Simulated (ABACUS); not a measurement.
# AgI under changes of volume

One of the cells (29.346 Å³/atom); the others are scaled copies at fixed shape and fractional positions:

```
I Ag
1.0
     0.00000    3.08450    3.08450
     3.08450    0.00000    3.08450
     3.08450    3.08450    0.00000
I Ag
1 1
Cartesian
  3.0845 3.0845 3.0845
  0.0000 0.0000 0.0000
```


```yaml
Program: ABACUS 3.10.1
Functional: PBEsol
Potentials_or_basis: PseudoDojo NC SR 0.4.1 PBEsol standard
Cutoff: 1116 eV
Density_cutoff: 4463 eV
Basis: plane waves
k_mesh: 8 × 8 × 8
Occupations: fermi-dirac, width 0.05 eV
Spin: no spin polarisation
```

| volume (Å³/atom) | energy over the lowest point (meV/atom) | pressure (GPa) | gap on the mesh (eV) |
| --- | --- | --- | --- |
| 27.586 | 0.00 | -1.1 | 0.46 |
| 28.173 | 5.44 | -1.9 | 0.52 |
| 28.759 | 13.62 | -2.6 | 0.58 |
| 29.346 | 24.20 | -3.2 | 0.63 |
| 29.933 | ? | ? | ? |
| 30.520 | 51.26 | -4.2 | 0.73 |
| 31.107 | 67.22 | -4.6 | 0.78 |

Task: What does the run at 29.933 Å³/atom give?

Result: Energy over the lowest point 36.83 meV/atom; pressure -3.8 GPa; gap on the mesh 0.68 eV.

Worked out: A Birch-Murnaghan fit of order 3 (a polynomial in V^(-2/3)) to the other rows has its minimum at 26.92 Å³/atom, just outside them, with B0 = V·E''(V) = 47 GPa and B' = 5.5. It gives 36.84 meV/atom at 29.933 Å³/atom, against the run's 36.83, and -dE/dV = -3.7 GPa, against -3.8. A straight line through the other rows of the gap, of slope 2.64 eV per unit of ln V, gives 0.68 eV, against the run's 0.68.

Energies are extrapolated to zero smearing.

Caveats: spin-orbit coupling is left out, which moves the levels of the heavy elements.

A mesh can miss the band edges.

Run times: 7 timed runs behind this (PBEsol equation of state; inputs of 2 atoms) needed 9.3 to 9.8 s of wall time each (median 9.7 s), on 4 MPI ranks of AMD EPYC 7R43 (Zen 3). Launch command: `OMP_NUM_THREADS=1 mpirun -np 4 abacus > log`. The hosts were shared, so the times are rough.
